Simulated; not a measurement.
The system is Ir.

```
CELL_PARAMETERS angstrom
2.75138 0.00000 0.00000
-1.37569 2.38276 0.00000
0.00000 0.00000 4.46229
ATOMIC_POSITIONS crystal
Ir 0.33333 0.66667 0.25000
Ir 0.66667 0.33333 0.75000
```

This isn't the form of Ir at room conditions, which is fcc.

Program: an electronic-structure code. Alike in all runs: task band structure; cell as given; smearing fermi-dirac 0.05 eV; basis error allowed 0.001 eV/atom.

Question: Order these runs on this cell by their pressure, lowest first.
A. level LDA; potentials or basis all-electron LAPW, relativistic spinors; spin SOC, no magnetisation; k mesh 8 × 8 × 5; cutoff (eV) 277
B. level r2SCAN; potentials or basis all-electron LAPW, scalar-relativistic; spin off; k mesh 11 × 11 × 6; cutoff (eV) 277
C. level PBEsol; potentials or basis all-electron LAPW, non-relativistic; spin off; k mesh 11 × 11 × 6; cutoff (eV) 276

Answer: A (-16.4 GPa), B (-8.5 GPa), C (22.1 GPa).

Caveats: relativity is left out, which matters for the heavier elements (some runs); the k mesh is thin for a metal, which can move the energy by tens of meV per atom (some runs).

Not every run made on this cell is shown here.

Run times: 3 timed runs behind this (inputs of 2 atoms) took 72 s to 3.6 min of wall time each, on one thread of various Arm Neoverse and Intel Xeon processors. The hosts were shared with other jobs. The program was a development build.
